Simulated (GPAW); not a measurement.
The system is Zn.

```
Zn
1.0
     2.67000    0.00000    0.00000
    -1.33500    2.31229    0.00000
     0.00000    0.00000    4.96600
Zn
2
Cartesian
  1.3350 0.7708 3.7245
  0.0000 1.5415 1.2415
```

```yaml
Program: GPAW 26.7.0
Task: relaxation of cell and atoms
Functional: PBEint
Potentials_or_basis: PAW data sets generated in the run's folder for this functional
Cutoff: 600 eV
Basis: pw
k_mesh: 8 × 8 × 4
Occupations: fermi-dirac, width 0.05 eV
Spin: no spin polarisation
```

At the start: pressure -4.2 GPa; volume 15.33 Å³/atom.

Q: How do energy, volume and symmetry change on relaxing?

A: Over 9 steps the energy falls by 44.9 meV/atom and the volume is 14.19 Å³/atom (-7.5 %); space group P6_3/mmc (No. 194, to 0.05 Å).

Step by step:
```tsv
step	energy change (eV)	largest force (eV/Å)	pressure (GPa)	volume (Å³)
1	0.0000	0.0000	-4.17	30.66
2	-0.0076	0.0000	-3.68	30.40
3	-0.0383	0.0000	3.39	27.63
4	-0.0449	0.0000	1.69	28.14
5	-0.0514	0.0000	0.45	28.42
6	-0.0797	0.0000	-2.91	29.37
7	-0.0862	0.0000	-1.26	28.78
8	-0.0895	0.0000	-0.44	28.52
9	-0.0897	0.0000	0.02	28.37
```

Final structure:
```xyz
2
Lattice="2.7009 0.0000 0.0000 -1.3505 2.3391 0.0000 0.0000 0.0000 4.4911" Properties=species:S:1:pos:R:3 pbc="T T T"
Zn    1.3505    0.7797    3.3683
Zn    0.0000    1.5594    1.1228
```

Caveat: the real-space grid changes only in steps as the cell moves.

Time and hardware: the PBEint cell relaxation behind this (2 atoms in its input) took 91 s on one thread of Arm Neoverse V2. The host was shared with other jobs, which can slow a run.
